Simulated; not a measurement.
## AgO: what relativity and spin–orbit coupling change

```
Ag O
1.0
     0.00000    2.40800    2.40800
     2.40800    0.00000    2.40800
     2.40800    2.40800    0.00000
Ag O
1 1
Direct
  0.00000 0.00000 0.00000
  0.75000 0.75000 0.75000
```

Atoms are numbered in the order listed.

Conventional cell: a = 4.816 Å, b = 4.816 Å, c = 4.816 Å, α = 90.00°, β = 90.00°, γ = 90.00°. Ag (atom 1) has 4 O at 2.09 Å as nearest neighbours. Around O (atom 2) lie 4 Ag at 2.09 Å.

The geometry is COD entry 7109246, unchecked; take it as a test cell.

One fixed cell is solved with PBE by full-potential LAPW under different relativistic treatments. Pressure is positive in compression.

Numerical set-up: a Γ-centred 9×9×9 k mesh, Fermi–Dirac smearing of 0.02 eV, basis error target 0.5 meV/atom, no spin polarisation.

| setting | P (GPa) |
| --- | --- |
| scalar-relativistic | 17.98 |
| non-relativistic | ? |
| with spin–orbit coupling | 17.93 |
| scalar-relativistic, inner shells corrected to Dirac | 17.99 |

Problem. Give the missing entry: row "non-relativistic", column "P (GPa)".

Solution. 22.63.

Run times: 4 timed runs behind this (inputs of 2 atoms) took 6 to 37 s of wall time each, on one thread of AMD EPYC 9R45 (Zen 5), where recorded. Some hosts were shared with other jobs. The program was a development build.
